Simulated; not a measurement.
**Two states of NiF$_{2}$**

```
Ni F
1.0
     4.66674    0.00000    0.00000
     0.00000    4.66674    0.00000
     0.00000    0.00000    3.09490
Ni F
2 4
Direct
  0.00000 0.00000 0.00000
  0.50000 0.50000 0.50000
  0.30356 0.30356 0.00000
  0.19644 0.80356 0.50000
  0.69644 0.69644 0.00000
  0.80356 0.19644 0.50000
```

Method: PBE, with U = 4.24 eV and J = 0.9 eV on Ni d (all-electron-ortho-atomic projectors); PAW, plane waves to 420 eV, 5×5×8 Γ-centred mesh, fermi-dirac occupations (width 0.1 eV), atoms fixed.

State A: Ni1 up, Ni2 up (collinear spin). State B: Ni1 up, Ni2 down (collinear spin).

Question: Which state is lower, and how do they differ?

Answer: State B is lower by 8.9 meV an atom at zero smearing.

```json
{"state": "A", "free energy (meV/atom)": "8.9", "largest moment in a small sphere (μB)": "1.74", "net moment (μB/cell)": "4.00", "gap on mesh (eV)": "3.52", "pressure (GPa)": "5.3", "largest force (eV/Å)": "0.02"}
{"state": "B", "free energy (meV/atom)": "0.0", "largest moment in a small sphere (μB)": "1.72", "net moment (μB/cell)": "0.00", "gap on mesh (eV)": "4.18", "pressure (GPa)": "4.9", "largest force (eV/Å)": "0.04"}
```

Origin: a database entry at a rescaled volume. Caveats: gaps of Fe, Co and Ni magnets come out low on these datasets; an odd or shifted mesh can miss the band edges, so this level's true gap may be smaller.

Time and hardware: of two timed runs behind this (inputs of 6 atoms), the shorter took 79 s of wall time and the longer 1.7 min, on one thread (processor not recorded). The program was a development build.
